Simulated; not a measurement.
The system is TiPd.

```
Pd Ti
1.0
     3.18000    0.00000    0.00000
     0.00000    3.18000    0.00000
     0.00000    0.00000    3.18000
Pd Ti
1 1
Direct
  0.00000 0.00000 0.00000
  0.50000 0.50000 0.50000
```

- Program: an electronic-structure code
- Task: relaxation of cell and atoms
- Functional: PBEsol
- Potentials or basis: all-electron LAPW, scalar-relativistic
- Basis error allowed: 0.001 eV/atom
- k mesh: 8 × 8 × 8
- Occupations: fermi-dirac, width 0.05 eV
- Spin: no spin polarisation

At the start: volume 16.08 Å³/atom.

Task: How do energy, volume and symmetry change on relaxing?

Result: Over 6 steps the energy falls by 15.7 meV/atom and the volume is 15.38 Å³/atom (-4.4 %); space group Pm-3m (No. 221, to 0.05 Å).

The path:
| step | energy change (eV) | largest force (eV/Å) | volume (Å³) |
| --- | --- | --- | --- |
| 1 | 0.0000 | 0.0000 | 32.16 |
| 2 | -0.0311 | 0.0000 | 30.87 |
| 3 | -0.0314 | 0.0000 | 30.75 |
| 4 | -0.0314 | 0.0000 | 30.75 |
| 5 | -0.0314 | 0.0000 | 30.75 |
| 6 | -0.0314 | 0.0000 | 30.75 |

Final structure:
```yaml
crystal:
  lattice:
    - [3.13307, 0.00000, 0.00000]
    - [0.00000, 3.13307, 0.00000]
    - [0.00000, 0.00000, 3.13307]
  atoms:
    - { symbol: Pd, position: [0.00000, 0.00000, 0.00000] }
    - { symbol: Ti, position: [0.50000, 0.50000, 0.50000] }
```

Cost: the PBEsol cell relaxation behind this (2 atoms in its input) took 45 s on one thread of Arm Neoverse V1, with a peak memory of 0.32 GiB. Command: `dft run input.yaml --threads 1 --pin off --max-ram 3072MiB --backend cpu --events-out ev --progress --plain --runs-dir out`. The host was shared, and the program was a development build.
